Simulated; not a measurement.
**ZnO under strains and displacements**

All numbers below come from an electronic-structure code, DFT PBE, scalar-relativistic, plane waves, PAW.

Plane waves to 420 eV, a k mesh through Γ of 9×9×6 on the computed 4-atom cell and Gaussian smearing (0.02 eV); no spin polarisation.

Reference cell:

```yaml
crystal:
  lattice:
    - [3.24940, 0.00000, 0.00000]
    - [-1.62470, 2.81406, 0.00000]
    - [0.00000, 0.00000, 5.20380]
  atoms:
    - { symbol: Zn, position: [0.33333, 0.66667, 0.00000] }
    - { symbol: Zn, position: [0.66667, 0.33333, 0.50000] }
    - { symbol: O, position: [0.33333, 0.66667, 0.38210] }
    - { symbol: O, position: [0.66667, 0.33333, 0.88210] }
```

Each variant moves atoms of this cell by the vectors given, if any (Å), and then applies a symmetric strain (tensor components, Cartesian axes). The reference cell isn't relaxed at this level. Energies are per atom at zero smearing, counted from the lowest variant. Pressure is positive in compression.

1. strain (xx yy zz yz xz xy, %) 3.96 4.57 5.08 0.25 -1.90 3.00; moves: Zn1 (-0.003, 0.012, -0.010); Zn2 (0.069, -0.015, 0.125); O3 (0.039, -0.009, -0.058); O4 (-0.104, 0.012, -0.057)
2. strain (xx yy zz yz xz xy, %) 3.98 3.98 -5.02 0.00 0.00 0.00; moves: Zn1 (0.000, 0.000, -0.250); Zn2 (0.000, 0.000, -0.250); O3 (0.000, 0.000, 0.250); O4 (0.000, 0.000, 0.250)
3. strain (xx yy zz yz xz xy, %) 4.26 6.77 3.29 -0.58 -0.71 -0.17; moves: Zn1 (0.134, 0.020, -0.300); Zn2 (0.050, 0.099, 0.051); O3 (-0.078, -0.249, 0.128); O4 (-0.106, 0.130, 0.121)
4. strain (xx yy zz yz xz xy, %) 4.26 4.26 2.76 0.00 0.00 0.00; moves: Zn1 (0.000, 0.000, 0.030); Zn2 (0.000, 0.000, 0.030); O3 (0.000, 0.000, -0.030); O4 (0.000, 0.000, -0.030)

```csv
result,ΔE (meV/atom),P (GPa),largest force (eV/Å),gap on mesh (eV)
A,308.2,0.64,4.65,0.53
B,40.3,-0.08,0.21,0.87
C,0.0,-7.77,0.36,0.66
D,60.1,-8.70,1.63,0.44
```

(1) Which variant gave which result?

An odd mesh misses points on the zone edge, so a gap read on it can be too wide.

## Answers

(1) A is 3, B is 2, C is 4, D is 1.

Run times: 4 timed runs behind this (PBE single point; inputs of 4 atoms) took 6 to 44 s of wall time each, on one thread (processor not recorded). Launch command: `dft run input.yaml --threads 1 --pin off --max-ram 1331MiB --backend cpu --events-out ev --progress --plain --runs-dir out`. The program was a development build.
